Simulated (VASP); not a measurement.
# A VASP 6.6.1 single-point calculation on TlBr

INCAR

```
LWAVE = .FALSE.
SIGMA = 0.02
MAGMOM = -1 1
LASPH = .TRUE.
GGA = PE
ISPIN = 2
NSW = 0
LCHARG = .FALSE.
PREC = Accurate
NELM = 86
IBRION = -1
ENCUT = 520
ISMEAR = -1
ISIF = 2
LREAL = .FALSE.
NBANDS = 22
EDIFF = 1E-9
```

KPOINTS

```
KPOINTS created by Atomic Simulation Environment
0
Gamma
6 6 6
0 0 0
```

POSCAR

```
Tl Br
 1.0000000000000000
     0.0000000000000000    3.3654126389000001    3.3016900214999998
     3.3654126389000001    0.0000000000000000    3.3016900214999998
     3.3654126389000001    3.3654126389000001    0.0000000000000000
 Tl  Br
   1   1
Cartesian
  0.0000000000000000  0.0000000000000000  0.0000000000000000
  3.3654126388999996  3.3654126388999996  3.3016900214999994
```

The recommended PBE PAW datasets give the neutral cell 20 valence electrons.

Command

```
mpirun -np 1 vasp_std
```

OSZICAR

```
N       E                     dE             d eps       ncg     rms          rms(c)
DAV:   1     0.101621978501E+03    0.10162E+03   -0.91698E+03  2664   0.772E+02
DAV:   2    -0.841707640610E+00   -0.10246E+03   -0.98404E+02  3130   0.190E+02
DAV:   3    -0.554283158207E+01   -0.47011E+01   -0.46780E+01  3282   0.334E+01
DAV:   4    -0.557734495254E+01   -0.34513E-01   -0.34510E-01  2946   0.335E+00
DAV:   5    -0.557777838410E+01   -0.43343E-03   -0.43343E-03  3316   0.378E-01    0.559E+00
DAV:   6    -0.562065741893E+01   -0.42879E-01   -0.40874E-01  2862   0.267E+00    0.208E+00
DAV:   7    -0.562121452365E+01   -0.55710E-03   -0.12584E-01  2916   0.153E+00    0.131E+00
DAV:   8    -0.562507439139E+01   -0.38599E-02   -0.13245E-02  3014   0.516E-01    0.666E-01
DAV:   9    -0.562687857653E+01   -0.18042E-02   -0.24725E-03  2952   0.277E-01    0.264E-01
DAV:  10    -0.562807661510E+01   -0.11980E-02   -0.11513E-03  2934   0.182E-01    0.671E-02
DAV:  11    -0.562825996632E+01   -0.18335E-03   -0.89262E-05  3186   0.502E-02    0.474E-02
DAV:  12    -0.562835564722E+01   -0.95681E-04   -0.49922E-05  2928   0.315E-02    0.270E-02
DAV:  13    -0.562838014494E+01   -0.24498E-04   -0.20635E-05  3018   0.196E-02    0.293E-03
DAV:  14    -0.562838208440E+01   -0.19395E-05   -0.23579E-06  3060   0.831E-03    0.153E-03
DAV:  15    -0.562838270878E+01   -0.62438E-06   -0.70240E-07  2982   0.421E-03    0.801E-04
DAV:  16    -0.562838288922E+01   -0.18043E-06   -0.19121E-07  3048   0.204E-03    0.588E-04
DAV:  17    -0.562838290190E+01   -0.12683E-07   -0.13637E-08  3150   0.632E-04    0.249E-04
DAV:  18    -0.562838290489E+01   -0.29904E-08   -0.14234E-09  3144   0.175E-04    0.789E-05
DAV:  19    -0.562838290679E+01   -0.18947E-08   -0.22132E-10  2624   0.763E-05    0.361E-05
DAV:  20    -0.562838290775E+01   -0.96065E-09   -0.95404E-11  2462   0.564E-05
   1 F= -.56283829E+01 E0= -.56283829E+01  d E =-.140174E-10  mag=     0.0000
```

It converged. Results: pressure 0.7 GPa; magnetic moment of the cell 0.00 μB.

On sound settings PBE gives a gap of 2.18 eV on its mesh and a pressure of 0.7 GPa for the intended cell.

The run took about 1.7 min on one core of a shared host (Intel Xeon Platinum 8488C) and held 0.27 GiB at most.
